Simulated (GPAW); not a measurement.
Input of a GPAW 26.7.0 run:

Contents of run.py:

```python
from ase.eos import EquationOfState
from ase.io import Trajectory, read
from ase.units import GPa
from gpaw import GPAW, PW

atoms = read('GaSb.xyz')

traj = Trajectory('eos.traj', 'w')
volumes, energies = [], []
for x in [0.94, 0.96, 0.98, 1.0, 1.02, 1.04, 1.06]:
    a = atoms.copy()
    a.set_cell(atoms.cell * x**(1 / 3), scale_atoms=True)
    calc = GPAW(mode=PW(600),
                xc={'name': 'optPBE-vdW', 'backend': 'libvdwxc'},
                kpts={'size': (6, 6, 6), 'gamma': True},
                occupations={'name': 'fermi-dirac', 'width': 0.05},
                nbands=18,
                convergence={'density': 1e-05, 'energy': 1e-05},
                maxiter=150,
                txt=f'eos-{x:.2f}.txt')
    a.calc = calc
    energies.append(a.get_potential_energy(force_consistent=True))
    volumes.append(a.get_volume())
    calc.write(f'eos-{x:.2f}.gpw')
    traj.write(a)
    print(f'{x:.2f} {volumes[-1]:10.4f} A^3 {energies[-1]:14.6f} eV', flush=True)

v0, e0, B = EquationOfState(volumes, energies, eos='birchmurnaghan').fit()
print(f'V0 = {v0:.4f} A^3, E0 = {e0:.6f} eV, B0 = {B / GPa:.2f} GPa')
```

GaSb.xyz

```xyz
2
Lattice="0.0000000000 3.0590000000 3.0590000000 3.0590000000 0.0000000000 3.0590000000 3.0590000000 3.0590000000 0.0000000000" Properties=species:S:1:pos:R:3 pbc="T T T"
Sb     4.5885000000      4.5885000000      4.5885000000
Ga     0.0000000000      0.0000000000      0.0000000000
```

Potentials or basis: GPAW PAW data sets (gpaw-data 1.2.1), pw.

The run is started by

```bash
$ OMP_NUM_THREADS=1 python run.py
```

(1) What does it give for the equilibrium volume?

(2) Predict the bulk modulus.

Results:

(1) 30.82 Å³/atom (rough: see the caveat).

(2) 40 GPa (rough).

Caveat: the minimum lies near or beyond the end of the volumes run; the PAW data sets were made with another functional, which shifts forces and pressure a little.

Run time: the optPBE-vdW equation of state behind this (2 atoms in its input) took 2.1 min of wall time on one thread of AMD EPYC 7571. The host was shared with other jobs.
